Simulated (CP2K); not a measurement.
Runs of CP2K 2026.2 on ZrC. Symmetry: Fm-3m, No. 225, cubic system. The conventional cell has a = 4.730 Å, b = 4.730 Å, c = 4.730 Å, α = 90.00°, β = 90.00°, γ = 90.00°. Zr (site symmetry m-3m) has 6 C at 2.36 to 2.37 Å as nearest neighbours. C (site symmetry m-3m) is surrounded by 6 Zr at 2.36 to 2.37 Å. 

```csv
task,level,potentials or basis,cell,smearing,EPS_DEFAULT,NGRIDS,EXTRAPOLATION,optimiser,most steps,gap on the mesh (eV),pressure (GPa),V0 of scaled cells (Å³/atom),B0 (GPa)
relaxation of cell and atoms,revPBE+D3(BJ),"POTENTIAL_UZH Zr GTH-PBE-q12, C GTH-PBE-q4; TZVP-MOLOPT-PBE-GTH basis",relaxed,fermi-dirac 0.05 eV,1.0E-10,5,USE_PREV_P,LBFGS,40,none,0.0,-,-
equation of state,PBEsol,"POTENTIAL_UZH Zr GTH-PBE-q12, C GTH-PBE-q4; TZVP-MOLOPT-PBE-GTH basis",as given,fermi-dirac 0.05 eV,1.0E-10,5,-,-,-,-,-,12.88,(a)
band structure,TB-mBJ,"POTENTIAL_UZH Zr GTH-PBE-q12, C GTH-PBE-q4; TZVP-MOLOPT-PBE-GTH basis",as given,fermi-dirac 0.05 eV,1.0E-9,4,-,-,-,none,-,-,-
band structure,PBE,"POTENTIAL_UZH Zr GTH-PBE-q12, C GTH-PBE-q4; TZVP-MOLOPT-PBE-GTH basis",as given,fermi-dirac 0.01 eV,1.0E-9,5,-,-,-,none,-1.0,-,-
band structure,LDA,"GTH_POTENTIALS Zr GTH-PADE-q12, C GTH-PADE-q4; TZVP-MOLOPT-PBE-GTH basis",as given,fermi-dirac 0.1 eV,1.0E-9,4,-,-,-,none,-12.9,-,-
single point,PBEsol,"POTENTIAL_UZH Zr GTH-PBE-q12, C GTH-PBE-q4; TZVP-MOLOPT-PBE-GTH basis",as given,fermi-dirac 0.05 eV,1.0E-10,5,-,-,-,none,-5.8,-,-
equation of state,PBE,"POTENTIAL_UZH Zr GTH-PBE-q12, C GTH-PBE-q4; TZVP-MOLOPT-PBE-GTH basis",as given,fermi-dirac 0.05 eV,1.0E-10,4,-,-,-,-,-,(b),220
band structure,PBE,"POTENTIAL_UZH Zr GTH-PBE-q12, C GTH-PBE-q4; TZVP-MOLOPT-PBE-GTH basis",as given,fermi-dirac 0.05 eV,1.0E-9,4,-,-,-,none,-1.0,-,-
```

Alike in all rows: no spin polarisation; k mesh 10 × 10 × 10.

Fill in the values left out.

(a) 233; (b) 13.17.

Caveats: the basis of atomic orbitals isn't converged, which shifts pressures, moduli and gaps; the potentials were made for another functional, which shifts forces and pressure (some runs); the printed path begins after the first move (some runs); the run breaks the cell's symmetry a little (some runs); pairwise dispersion overbinds metals, which lowers pressure and volume (some runs); this is a model potential without an energy functional, so only levels have meaning (some runs).

A k mesh can miss the band edges, and the runs leave out spin-orbit coupling on Zr.

A gap of «none» marks a metal or a gap under the smearing width.

Not every run made on this cell is shown here.

Wall times with 2 atoms in the input: LDA band structure, 69 s on 2 threads; PBE band structure (2 runs), 68 s to 2.6 min each on 1 to 2 threads; PBEsol single point, 1.9 min on one thread; TB-mBJ band structure, 15 min on 2 threads; PBEsol equation of state, 22 min on one thread; PBE equation of state, 23 min on one thread; revPBE+D3(BJ) cell relaxation, 34 min on one thread. They ran on various Arm Neoverse and Intel Xeon processors. Launch command of the longest: `OMP_NUM_THREADS=1 cp2k.psmp -i zrc_vcrelax.inp -o zrc_vcrelax.out`. Each time covers all that its run computed. The hosts were shared with other jobs.
